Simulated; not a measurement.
Space group P3m1 (No. 156). a = 3.267 Å, b = 3.267 Å, c = 10.719 Å, α = 90.00°, β = 90.00°, γ = 120.00°
```
atom site symmetry x y z
  In    1a       3m.  0.0000  0.0000  0.9982
  Ga    1c       3m.  0.6667  0.3333  0.2595
  Ga    1c       3m.  0.6667  0.3333  0.7377
  Ga    1a       3m.  0.0000  0.0000  0.4985
   N    1c       3m.  0.6667  0.3333  0.0801
   N    1c       3m.  0.6667  0.3333  0.5560
   N    1a       3m.  0.0000  0.0000  0.3168
   N    1a       3m.  0.0000  0.0000  0.7951
```

Equation of state of this InGa$_{3}$N$_{4}$ structure (not necessarily the ground state), with shape and atoms relaxed at each volume where symmetry leaves them free. The calculation used an electronic-structure code, DFT r2SCAN, scalar-relativistic, plane waves, PAW.

Cutoff 500 eV; k points 12×12×4 on the computed 8-atom cell (Γ-centred); Gaussian smearing, width 0.02 eV; no spin polarisation.

```tsv
V (Å³/atom)	E − E(largest V) (meV/atom)	P (GPa)	gap on mesh (eV)
10.898	65.32	29.62	1.48
11.269	7.69	20.34	1.38
11.641	-30.07	12.44	1.28
12.012	-50.91	5.72	1.18
12.384	-57.35	-0.01	1.07
12.755	-51.52	-4.89	0.96
13.127	-35.25	-9.03	0.85
13.622	0.00	-13.60	0.71
```

Task: Fit a third-order Birch–Murnaghan equation to E(V).

Result: V0 = 12.38 Å³/atom, B0 = 176 GPa, B0' = 4.3.

The gaps are read on the mesh, which can miss the band edges, so they can be too wide.

Wall times with 8 atoms in the input, where recorded: r2SCAN fixed-volume relaxation (7 runs), 44 to 98 s each on 2 threads of Intel Xeon 6975P-C (Granite Rapids); r2SCAN cell relaxation, 2.7 min on 2 threads of AMD EPYC 7R43 (Zen 3). This isn't a like-for-like benchmark. The hosts were shared, and the program was a development build.
